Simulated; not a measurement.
Runs of the program on CrAgS2. It takes space group R3m (No. 160, trigonal). The conventional cell has a = 3.497 Å, b = 3.497 Å, c = 20.481 Å, α = 90.00°, β = 90.00°, γ = 120.00°. Around Ag (site symmetry 3m) lie 4 S at 2.36 to 2.71 Å. Around Cr (site symmetry 3m) lie 6 S at 2.39 to 2.45 Å. S (site symmetry 3m) is surrounded by 3 Cr at 2.45 Å and 3 Ag at 2.71 Å. Around S (site symmetry 3m) lie 1 Ag at 2.36 Å and 3 Cr at 2.39 Å.

```tsv
task	level	U	cell	k mesh	cutoff (eV)	smearing	atoms under strain	points for each segment of the path	hubbard projectors	double counting	gap on the mesh (eV)	pressure (GPa)	moment (μB)	largest force (eV/Å)
elastic constants	LDA	-	as given	7 × 7 × 7	420	gaussian 0.01 eV	relaxed	-	-	-	(b)	-6.6	3.00	-
band structure	PBEsol+U	Ag d U = 3.5 eV, Cr d U = 1 eV	as given	9 × 9 × 9	420	fermi-dirac 0.05 eV	-	14	ortho-atomic (the default)	fll (the default)	0.85	-2.0	3.00	0.69
relaxation of cell and atoms	PBEsol	-	relaxed	9 × 9 × 9	420	fermi-dirac 0.05 eV	-	-	-	-	-	0.0	3.00	-
band structure	r2SCAN	-	as given	9 × 9 × 9	500	fermi-dirac 0.05 eV	-	14	-	-	(a)	0.8	3.00	(c)
```

Alike in all rows: potentials or basis built-in PAW; spin collinear, ferromagnetic start.

Question: Fill in the values left out.

Answer: (a) 1.21; (b) 0.42; (c) 0.41.

Caveats: a cell with one magnetic atom can't hold antiferromagnetic order, which such compounds often take; the PAW data sets come from PBE, with cores solved anew for the run's functional, which leaves a small shift of forces and pressure; the magnetic or orbital state may not be the lowest (some runs); the cell is more than 3 GPa from zero pressure, which shifts response properties (some runs); odd divisions of the mesh miss points on the zone boundary, where band edges often lie, so the gap on the mesh can be too wide (some runs); the plane-wave basis is chosen anew once the cell has moved, so the energies of steps on either side of that aren't comparable (some runs).

A k mesh can miss the band edges, and the runs leave out spin-orbit coupling on Ag.

Runs at the PBE level aren't shown here.

Wall times with 4 atoms in the input: PBEsol+U band structure, 35 s; PBEsol cell relaxation, 69 s; r2SCAN band structure, 1.7 min; LDA elastic-constant run, 8.3 min. They ran on 2 threads of Arm Neoverse V2. Launch command: `dft run input.yaml --threads 2 --pin off --max-ram 5120MiB --backend cpu --events-out ev --progress --plain --runs-dir out`. The times give a sense of scale, and aren't a controlled comparison. The hosts were shared with other jobs. The program was a development build.
